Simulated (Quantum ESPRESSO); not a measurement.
A run of Quantum ESPRESSO 7.5 is set up as follows.

pw.in

```
&CONTROL
  calculation = 'scf'
  prefix = 'pwscf'
  outdir = './tmp'
  pseudo_dir = './pseudo'
  tprnfor = .true.
  tstress = .true.
  disk_io = 'low'
/
&SYSTEM
  ibrav = 0
  nat = 2
  ntyp = 2
  ecutwfc = 56
  ecutrho = 448
  nbnd = 22
  occupations = 'smearing'
  smearing = 'fd'
  degauss = 0.00367493
/
&ELECTRONS
  conv_thr = 4d-10
  electron_maxstep = 120
  mixing_beta = 0.5
/
ATOMIC_SPECIES
Ta   180.9479 ta_pbesol_v1.uspp.F.UPF
Ru   101.0700 ru_pbesol_v1.2.uspp.F.UPF
CELL_PARAMETERS angstrom
   3.1870000000    0.0000000000    0.0000000000
   0.0000000000    3.1870000000    0.0000000000
   0.0000000000    0.0000000000    3.1870000000
ATOMIC_POSITIONS crystal
Ta     0.5000000000    0.5000000000    0.5000000000
Ru     0.0000000000    0.0000000000    0.0000000000
K_POINTS automatic
8 8 8 0 0 0
```

bands.in

```
&CONTROL
  calculation = 'bands'
  prefix = 'pwscf'
  outdir = './tmp'
  pseudo_dir = './pseudo'
  disk_io = 'low'
  verbosity = 'high'
/
&SYSTEM
  ibrav = 0
  nat = 2
  ntyp = 2
  ecutwfc = 56
  ecutrho = 448
  nbnd = 22
  occupations = 'smearing'
  smearing = 'fd'
  degauss = 0.00367493
/
&ELECTRONS
  conv_thr = 1d-08
  electron_maxstep = 120
  mixing_beta = 0.5
  diago_full_acc = .true.
  startingwfc = 'random'
/
ATOMIC_SPECIES
Ta   180.9479 ta_pbesol_v1.uspp.F.UPF
Ru   101.0700 ru_pbesol_v1.2.uspp.F.UPF
CELL_PARAMETERS angstrom
   3.1870000000    0.0000000000    0.0000000000
   0.0000000000    3.1870000000    0.0000000000
   0.0000000000    0.0000000000    3.1870000000
ATOMIC_POSITIONS crystal
Ta     0.5000000000    0.5000000000    0.5000000000
Ru     0.0000000000    0.0000000000    0.0000000000
K_POINTS crystal
60
 0.0000000000  0.0000000000  0.0000000000 1
 0.0000000000  0.0714285714  0.0000000000 1
 0.0000000000  0.1428571429  0.0000000000 1
 0.0000000000  0.2142857143  0.0000000000 1
 0.0000000000  0.2857142857  0.0000000000 1
 0.0000000000  0.3571428571  0.0000000000 1
 0.0000000000  0.4285714286  0.0000000000 1
 0.0000000000  0.5000000000  0.0000000000 1
 0.0714285714  0.5000000000  0.0000000000 1
 0.1428571429  0.5000000000  0.0000000000 1
 0.2142857143  0.5000000000  0.0000000000 1
 0.2857142857  0.5000000000  0.0000000000 1
 0.3571428571  0.5000000000  0.0000000000 1
 0.4285714286  0.5000000000  0.0000000000 1
 0.5000000000  0.5000000000  0.0000000000 1
 0.4545454545  0.4545454545  0.0000000000 1
 0.4090909091  0.4090909091  0.0000000000 1
 0.3636363636  0.3636363636  0.0000000000 1
 0.3181818182  0.3181818182  0.0000000000 1
 0.2727272727  0.2727272727  0.0000000000 1
 0.2272727273  0.2272727273  0.0000000000 1
 0.1818181818  0.1818181818  0.0000000000 1
 0.1363636364  0.1363636364  0.0000000000 1
 0.0909090909  0.0909090909  0.0000000000 1
 0.0454545455  0.0454545455  0.0000000000 1
 0.0000000000  0.0000000000  0.0000000000 1
 0.0357142857  0.0357142857  0.0357142857 1
 0.0714285714  0.0714285714  0.0714285714 1
 0.1071428571  0.1071428571  0.1071428571 1
 0.1428571429  0.1428571429  0.1428571429 1
 0.1785714286  0.1785714286  0.1785714286 1
 0.2142857143  0.2142857143  0.2142857143 1
 0.2500000000  0.2500000000  0.2500000000 1
 0.2857142857  0.2857142857  0.2857142857 1
 0.3214285714  0.3214285714  0.3214285714 1
 0.3571428571  0.3571428571  0.3571428571 1
 0.3928571429  0.3928571429  0.3928571429 1
 0.4285714286  0.4285714286  0.4285714286 1
 0.4642857143  0.4642857143  0.4642857143 1
 0.5000000000  0.5000000000  0.5000000000 1
 0.4545454545  0.5000000000  0.4545454545 1
 0.4090909091  0.5000000000  0.4090909091 1
 0.3636363636  0.5000000000  0.3636363636 1
 0.3181818182  0.5000000000  0.3181818182 1
 0.2727272727  0.5000000000  0.2727272727 1
 0.2272727273  0.5000000000  0.2272727273 1
 0.1818181818  0.5000000000  0.1818181818 1
 0.1363636364  0.5000000000  0.1363636364 1
 0.0909090909  0.5000000000  0.0909090909 1
 0.0454545455  0.5000000000  0.0454545455 1
 0.0000000000  0.5000000000  0.0000000000 1
 0.5000000000  0.5000000000  0.0000000000 1
 0.5000000000  0.5000000000  0.0625000000 1
 0.5000000000  0.5000000000  0.1250000000 1
 0.5000000000  0.5000000000  0.1875000000 1
 0.5000000000  0.5000000000  0.2500000000 1
 0.5000000000  0.5000000000  0.3125000000 1
 0.5000000000  0.5000000000  0.3750000000 1
 0.5000000000  0.5000000000  0.4375000000 1
 0.5000000000  0.5000000000  0.5000000000 1
```

Potentials or basis: GBRV 1.5 PBEsol.

Command:

```console
$ OMP_NUM_THREADS=1 mpirun -n 2 pw.x -nk 2 -in pw.in > pw.out
$ OMP_NUM_THREADS=1 mpirun -n 2 pw.x -nk 2 -in bands.in > bands.out
```

Question: Estimate the band gap on the k mesh.

Answer: None (metal or under the smearing width).

Question: Predict the pressure.

Answer: -11.0 GPa.

Levels at the corners of the path, in eV from the Fermi level:
```tsv
point	band 12	band 13	band 14	band 15	band 16	band 17
Γ	-2.33	-2.33	-2.33	0.99	0.99	4.00
X	-2.33	-2.33	-2.33	-1.36	-0.03	-0.03
M	-4.00	-0.35	0.08	0.48	0.48	1.60
Γ	-2.33	-2.33	-2.33	0.99	0.99	4.00
R	-2.93	-2.93	-2.93	-0.28	-0.28	4.19
X	-2.33	-2.33	-2.33	-1.36	-0.03	-0.03
M	-4.00	-0.35	0.08	0.48	0.48	1.60
R	-2.93	-2.93	-2.93	-0.28	-0.28	4.19
```

Caveat: spin-orbit coupling is left out, which moves the levels of the heavy elements.

Cost: the PBEsol band structure behind this (2 atoms in its input) needed 27 s of wall time on 2 MPI ranks of Arm Neoverse V2. The host was shared with other jobs, which can slow a run.
